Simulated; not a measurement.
# NbIr (P4/mmm): settings compared

Aim: see how the results for NbIr move with the level of theory and the settings. Levels: LDA, PBE, PBEsol. Tasks: elastic constants, band structure, phonons.

Program: an electronic-structure code. These are calculated values, not measurements. Logs are shortened: lines on timing, memory, paths and dates and some standing lists are left out, and cuts for length are marked.

## 1. The crystal as given

The structure is tetragonal, space group P4/mmm (No. 123). Conventional cell: a = 2.850 Å, b = 2.850 Å, c = 3.861 Å, α = 90.00°, β = 90.00°, γ = 90.00°. Around Ir (site symmetry 4/mmm) lie 8 Nb at 2.79 Å and 4 Ir at 2.85 Å. Around Nb (site symmetry 4/mmm) lie 8 Ir at 2.79 Å and 4 Nb at 2.85 Å.

## 2. Elastic constants, LDA

input.yaml

```yaml
crystal:
  lattice:
    - [2.850347435, 0.0, 0.0]
    - [0.0, 2.850347435, 0.0]
    - [0.0, 0.0, 3.861]
  atoms:
    - { symbol: Ir, position: [0.0, 0.0, 0.0] }
    - { symbol: Nb, position: [0.5, 0.5, 0.5] }
hamiltonian:
  xc: lda
  pseudopotentials: { kind: paw }
kpoints:
  mp_grid: { grid: [8, 8, 6] }
scf:
  occupations: { method: fermi_dirac, width: 0.05 }
output:
  forces: true
  stress: true
elastic:
  mode: clamped_ion
  stencil: two_point
```

Potentials or basis: built-in PAW.

Launch:

```
dft run input.yaml --threads 2 --pin off --max-ram 5632MiB --backend cpu --events-out ev --progress --plain --runs-dir out
```

Output:

```text
Warning: RAYON_NUM_THREADS=2 ignored (pool sized by the plan → 2); use --threads N
Engine: dft, aarch64-unknown-linux-gnu
Pseudopotentials: kind: paw
Pseudopotential: Ir, paw, valence charge 17, recommended cutoff 420 eV (normal), Ir.paw
Pseudopotential: Nb, paw, valence charge 13, recommended cutoff 420 eV (normal), Nb.paw
Functional definition: SPW92
  exchange = slater_x
  correlation = pw_c
Crystal: 2 atoms, lattice volume = 31.369 Å³
Basis set: ecut = 420 eV, 625 PW (Γ)
Bands: 19, of which v1, the nominal top of the filled ones, is band 15 counted from 1 (14 counted from 0)
Symmetry: 16 space group operations
Space group: P4/mmm (ITA 123), of the structure as read, at distance tolerance 3.2e-5 Å
k-points: 60 of 384
Non-local potential: Ir, projectors of the file, l = 0: 3, l = 1: 2, l = 2: 2, l = 3: 1
Non-local potential: Nb, projectors of the file, l = 0: 3, l = 1: 2, l = 2: 2, l = 3: 1
PAW form: soft (Blöchl's): semilocal exchange-correlation on the pseudo side does not see the compensation charge
PAW frozen core: Ir, regenerated for the run's functional, and the local potential with it (the file was generated under x = pbe(κ = 0.804, μ = 0.2195149727645171), c = pbe(β = 0.06672455060314922))
PAW frozen core: Nb, regenerated for the run's functional, and the local potential with it (the file was generated under x = pbe(κ = 0.804, μ = 0.2195149727645171), c = pbe(β = 0.06672455060314922))
PAW one-centre angular grid: Ir, 590 points (default); XC on 64 Gauss nodes
PAW one-centre angular grid: Nb, 590 points (default); XC on 64 Gauss nodes
Initial density: superposition of atomic densities (neutral atoms: chi_scale 0, normalization atom), corrected by the library's trained network
Initial wavefunctions: pseudopotential atomic-orbital guess
Functional: x = slater, c = lda
SCF iter   1: F=—  HF=-16107.051235 eV  |F-HF|=—  |Δ(HF+E_count)|=         —  Δρ=9.71e-3  dr2=3.24e-2  ethr=1.77e-3  ⟨swp⟩=4.5  Hψ=4596  notcnv=0
preconditioner: auto → none  [metal: Δε(μ)=0.018 eV  Ē_g=5.722 eV  σ=0.050 eV  W_gap=0.09  n_scr=6 (ndim 8)  ℏωp=24.8 eV  f_vac=0.000  D(μ)=2.24/eV (n_scr^D=28)  sad-step TF]
SCF iter   2: F=—  HF=-16107.049860 eV  |F-HF|=—  |Δ(HF+E_count)|=   1.38e-3  Δρ=6.03e-3  dr2=1.48e-2  ethr=1.08e-4  ⟨swp⟩=1.1  Hψ=1627  notcnv=0
SCF iter   3: F=—  HF=-16107.047976 eV  |F-HF|=—  |Δ(HF+E_count)|=   1.88e-3  Δρ=5.92e-4  dr2=9.37e-5  ethr=4.92e-5  ⟨swp⟩=1.6  Hψ=1180  notcnv=0
SCF iter   4: F=—  HF=-16107.047976 eV  |F-HF|=—  |Δ(HF+E_count)|=   5.12e-7  Δρ=1.73e-4  dr2=4.95e-6  ethr=3.12e-7  ⟨swp⟩=2.0  Hψ=1539  notcnv=0
SCF iter   5: F=—  HF=-16107.047974 eV  |F-HF|=—  |Δ(HF+E_count)|=   1.94e-6  Δρ=2.46e-5  dr2=2.30e-7  ethr=1.65e-8  ⟨swp⟩=2.1  Hψ=1858  notcnv=0
SCF iter   6: F=—  HF=-16107.047972 eV  |F-HF|=—  |Δ(HF+E_count)|=   2.02e-6  Δρ=7.26e-6  dr2=5.88e-9  ethr=7.66e-10  ⟨swp⟩=2.1  Hψ=1600  notcnv=0
SCF iter   7: F=—  HF=-16107.047972 eV  |F-HF|=—  |Δ(HF+E_count)|=  1.42e-10  Δρ=1.17e-6  dr2=1.57e-10  ethr=1.96e-11  ⟨swp⟩=2.1  Hψ=2033  notcnv=0
SCF iter   8: F=—  HF=-16107.047972 eV  |F-HF|=—  |Δ(HF+E_count)|=  2.55e-11  Δρ=1.32e-7  dr2=2.11e-12  ethr=5.23e-13 (applied; sched 1.00e-12)  ⟨swp⟩=2.1  Hψ=1678  notcnv=0
[... 97 lines left out ...]
  E_vxc        = -513.789788  (∫ρ·V_xc dr)
  E_paw        = -11918.204260  (= ΣΔE_a)
  E_vpaw       = -349.143360  (= ΣTr[D̂ρ^β])
  E_aug_tail   = 0.000056  (compensation charges beyond the density's cutoff)
  E_ewald      = -3772.092111
  E_core_change = 0.837297  (= ΣΔE_core)
  E_smearing   = -0.018607  (= −TS)
  E_closure    = -0.000000  (closes the sum)
  Σ components = -16107.047972   (vs F -16107.047972, Δ=0.00e0)
--- Forces (eV/Å), atoms counted from 1 ---
  atom   1  Ir    -0.00000000    -0.00000000     0.00000000
  atom   2  Nb     0.00000000     0.00000000     0.00000000
  max |Σ_I F_I| component: 8.87e-30 eV/Å
--- Stress (GPa, compression-positive) ---
       -6.711272       0.000000       0.000000
        0.000000      -6.711272       0.000000
        0.000000       0.000000      -7.672779
  P = ⅓ Tr σ = -7.0318 GPa (-70.318 kbar)
--- Band table (eV; the first three rows and the last of 60) ---
  k-point 0: bands = ["-70.5322", "-33.2111", "-27.3819", "-27.2044", "-27.2044", "-9.3610", "-8.8266", "-8.8266", "13.0092", "15.6049", "16.0124", "19.2423", "19.2423", "20.5403", "21.2501", "23.0020", "25.3610", "25.9214", "26.0003"]
  k-point 1: bands = ["-70.5322", "-33.2132", "-27.3778", "-27.2041", "-27.2041", "-9.3881", "-8.8287", "-8.8287", "13.4082", "15.8539", "16.1687", "19.4193", "19.4193", "20.1924", "21.3064", "22.4248", "24.3597", "25.2394", "25.2394"]
  k-point 2: bands = ["-70.5321", "-33.2174", "-27.3696", "-27.2036", "-27.2036", "-9.4417", "-8.8327", "-8.8327", "14.4139", "16.4734", "16.5662", "19.4435", "19.8678", "19.8678", "20.7409", "21.4270", "22.9911", "23.9299", "23.9299"]
  k-point 59: bands = ["-70.5100", "-32.9867", "-27.4317", "-27.4317", "-27.3336", "-9.6812", "-9.6812", "-9.2178", "16.9073", "17.8698", "18.0757", "18.0757", "19.3656", "19.3656", "20.1952", "22.9248", "23.9735", "27.4786", "28.1205"]
--- Elastic constants: 4 strain directions × 2 members + reference (group order 16) ---
  dense FFT box of the reference and of every strained cell: 20×20×27
  strains applied: 11, 33, 23, 12; error gains: componentwise 1.00 (the most a stress slope's error grows in a printed constant), spectral 1.41 (1 for all six strains in a standard setting)
  C = ∂σ_k/∂η_j (tension-positive GPa; Voigt order 11 22 33 23 13 12):
       375.200    173.753    207.909      0.000      0.000     -0.000
       173.753    375.200    207.909      0.000      0.000     -0.000
       207.080    207.080    423.273      0.000      0.000     -0.000
         0.000      0.000      0.000    111.646      0.000      0.000
         0.000      0.000      0.000      0.000    111.646      0.000
        -0.000     -0.000      0.000      0.000      0.000     27.750
  reference stress σ⁰ (GPa):      6.711      6.711      7.673     -0.000     -0.000     -0.000
  C* (energy form; C + prestress term) asymmetry max|C*_kj − C*_jk| = 1.324e-1 GPa — a small one proves nothing (zero by symmetry where the batch's group is 432, −43m or m−3m); a large one is finite-difference/SCF noise where every solve meets its electron count
  moduli (Voigt/Reuss/Hill, GPa): K = 261.24/258.61/259.92   G = 89.20/67.03/78.12   E = 213.01   ν = 0.363
  mechanically stable: yes (min eigenvalue of sym C = 27.75 GPa)
  strain η (Voigt 11):  stress-route row diagonal C_11 = 375.20 GPa, energy-path curvature d²(F+E_count+ΔE)/dδ²/Ω₀ = 374.89 GPa
         δ    σ_11 (GPa)             F (eV)   n_scf  n_hpsi   n_pw
    -2.000e-3       5.9544      -16107.0504527       9   35822    628
     2.000e-3       7.4552      -16107.0452016       5   24094    628
  strain η (Voigt 33):  stress-route row diagonal C_33 = 423.27 GPa, energy-path curvature d²(F+E_count+ΔE)/dδ²/Ω₀ = 423.07 GPa
         δ    σ_33 (GPa)             F (eV)   n_scf  n_hpsi   n_pw
    -2.000e-3       6.8202      -16107.0508117       7   18760    625
     2.000e-3       8.5133      -16107.0448030       5   14930    637
  strain η (Voigt 23):  stress-route row diagonal C_44 = 111.65 GPa, energy-path curvature d²(F+E_count+ΔE)/dδ²/Ω₀ = 107.96 GPa
         δ    σ_23 (GPa)             F (eV)   n_scf  n_hpsi   n_pw
    -2.000e-3      -0.2233      -16107.0479321       7   44016    628
     2.000e-3       0.2233      -16107.0479321       5   31549    628
  strain η (Voigt 12):  stress-route row diagonal C_66 = 27.75 GPa, energy-path curvature d²(F+E_count+ΔE)/dδ²/Ω₀ = 24.33 GPa
         δ    σ_12 (GPa)             F (eV)   n_scf  n_hpsi   n_pw
    -2.000e-3      -0.0555      -16107.0479648       6   22808    628
     2.000e-3       0.0555      -16107.0479648       5   19856    628
```

elastic.tsv:

```text
# convention: tension-positive GPa; Voigt order 11 22 33 23 13 12; engineering shear strains; stresses and constants hold the Pulay correction, whose part of sigma0, of c and of each member's stress the lines and columns named pulay_correction_..._gpa give (of c_energy it is that of c and, on the columns of strains 1 to 3, that of sigma0; of a layer's constants it is that of c in the plane, times a tenth of its plane spacing in ang); where a line pulay_correction_withheld stands none holds it
[... 15 lines left out ...]
6	-1.4482713282e-31	-8.2891185107e-31	1.5777218104e-30	0.0000000000e0	0.0000000000e0	2.7749772918e1	-1.4482713282e-31	-8.2891185107e-31	1.5777218104e-30	0.0000000000e0	0.0000000000e0	2.7749772918e1	-2.2464871248e-34	-2.2146900930e-33	-3.8518598888e-34	0.0000000000e0	0.0000000000e0	1.8225668814e-2
```

elastic_members.tsv:

```text
[... 24 lines left out ...]
5	2.0000000000e-3	6.7113912627e0	6.7113912627e0	7.6715997762e0	-0.0000000000e0	-0.0000000000e0	5.5499549318e-2	-1.6107047965e4	-1.6107038667e4	5	19856	628	nan	nan	0.0000000000e0	-2.8588046655e-2	-2.8588046655e-2	-2.8846981297e-2	-0.0000000000e0	-0.0000000000e0	3.6450853089e-5	9.1840700168e-7	0.0000000000e0
```

Wall time 11 s (2 threads of Arm Neoverse V2, shared host); peak memory 0.37 GiB.

Results:

```
Free energy            : -16107.0480 eV
Pressure               : -7.0 GPa
Band gap on the k mesh : none (metal or under the smearing width)
Voigt bulk modulus     : 261 GPa
```

Elastic tensor in Voigt notation (GPa, ions clamped, in the Cartesian axes of the cell as first typed):
```
375 174 208   0   0   0
174 375 208   0   0   0
207 207 423   0   0   0
  0   0   0 112   0   0
  0   0   0   0 112   0
  0   0   0   0   0  28
```

Caveat: the cell is more than 3 GPa from zero pressure, which shifts response properties; elastic constants of metals need much finer meshes, so these are rough; the PAW data sets come from PBE, with cores solved anew for the run's functional, which leaves a small shift of forces and pressure. The run has no spin-orbit coupling, so splittings on Ir are missing.

## 3. Band structure, PBE, spin-orbit coupling, no magnetisation

input.yaml

```yaml
crystal:
  lattice:
    - [2.850347435, 0.0, 0.0]
    - [0.0, 2.850347435, 0.0]
    - [0.0, 0.0, 3.861]
  atoms:
    - { symbol: Ir, position: [0.0, 0.0, 0.0] }
    - { symbol: Nb, position: [0.5, 0.5, 0.5] }
hamiltonian:
  xc: pbe
  pseudopotentials: { kind: paw_fr }
magnetization:
  noncollinear: true
  spin_orbit: true
kpoints:
  mp_grid: { grid: [9, 9, 7] }
  band_path:
    path:
      - [[0.0, 0.0, 0.0], [0.0, 0.5, 0.0], [0.5, 0.5, 0.0], [0.0, 0.0, 0.0], [0.0, 0.0, 0.5], [0.0, 0.5, 0.5], [0.5, 0.5, 0.5], [0.0, 0.0, 0.5]]
      - [[0.0, 0.5, 0.0], [0.0, 0.5, 0.5]]
      - [[0.5, 0.5, 0.0], [0.5, 0.5, 0.5]]
    npoints: 14
scf:
  occupations: { method: fermi_dirac, width: 0.05 }
  n_extra_bands: 6
output:
  forces: true
  stress: true
  eigenvalues: true
  fatbands: false
```

Potentials or basis: built-in PAW.

Launch:

```
dft run input.yaml --threads 2 --pin off --max-ram 5632MiB --backend cpu --events-out ev --progress --plain --runs-dir out
```

Run time: 14 s. Hardware: 2 threads of Arm Neoverse V2, shared host; peak memory 0.47 GiB.

It converged, with:

| Property | Result |
| --- | --- |
| Free energy | -16521.5074 eV |
| Pressure | 6.3 GPa |
| Band gap on the k mesh | none (metal or under the smearing width) |

Stress tensor (GPa, compression positive):
```
5.22 0.00 0.00
0.00 5.22 0.00
0.00 0.00 8.49
```

Levels at the corners of the path, in eV from the Fermi level:
| point | band 28 | band 29 | band 30 | band 31 | band 32 | band 33 |
| --- | --- | --- | --- | --- | --- | --- |
| Γ | -1.00 | -0.17 | -0.17 | 1.55 | 1.55 | 3.67 |
| X | -1.84 | -1.55 | -1.55 | -0.91 | -0.91 | 1.18 |
| M | 2.00 | 2.24 | 2.24 | 3.24 | 3.24 | 4.28 |
| Γ | -1.00 | -0.17 | -0.17 | 1.55 | 1.55 | 3.67 |
| Z | -1.23 | -1.18 | -1.18 | 0.06 | 0.06 | 0.89 |
| R | -0.43 | 0.28 | 0.28 | 1.33 | 1.33 | 1.65 |
| A | -1.94 | -1.23 | -1.23 | 1.42 | 1.42 | 2.52 |
| Z | -1.23 | -1.18 | -1.18 | 0.06 | 0.06 | 0.89 |
| X | -1.84 | -1.55 | -1.55 | -0.91 | -0.91 | 1.18 |
| R | -0.43 | 0.28 | 0.28 | 1.33 | 1.33 | 1.65 |
| M | 2.00 | 2.24 | 2.24 | 3.24 | 3.24 | 4.28 |
| A | -1.94 | -1.23 | -1.23 | 1.42 | 1.42 | 2.52 |

(Continued in part 2 of 2.)
